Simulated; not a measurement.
Crystal: Hf.

```
CELL_PARAMETERS angstrom
3.19670 0.00000 0.00000
-1.59835 2.76842 0.00000
0.00000 0.00000 5.05780
ATOMIC_POSITIONS crystal
Hf 0.66667 0.33333 0.75000
Hf 0.33333 0.66667 0.25000
```

Base run:

```yaml
Program: an electronic-structure code
Functional: PBEsol
Potentials_or_basis: all-electron LAPW, scalar-relativistic
Cutoff: 213 eV (chosen from the basis error)
Basis_error_allowed: 0.001 eV/atom
k_mesh: 10 × 10 × 5
Occupations: fermi-dirac, width 0.05 eV
Spin: no spin polarisation
```

Its results: pressure -3.9 GPa.

Problem. After a change of settings the same cell gave: pressure -7.8 GPa. Which change was it?
A. potentials or basis from all-electron LAPW, scalar-relativistic to all-electron LAPW, inner shells corrected to Dirac's equation
B. functional from PBEsol to LDA
C. functional from PBEsol to PBE
D. potentials or basis from all-electron LAPW, scalar-relativistic to all-electron LAPW, non-relativistic

Solution. B.

LDA binds more tightly than PBEsol, so the same cell stands under less pressure.

The runs don't all hold the same shells in valence.

Timing: 7 timed runs behind this (inputs of 2 atoms) took 26 to 32 s of wall time each (median 28 s), on one thread of Arm Neoverse V1. The hosts were shared with other jobs. The program was a development build.
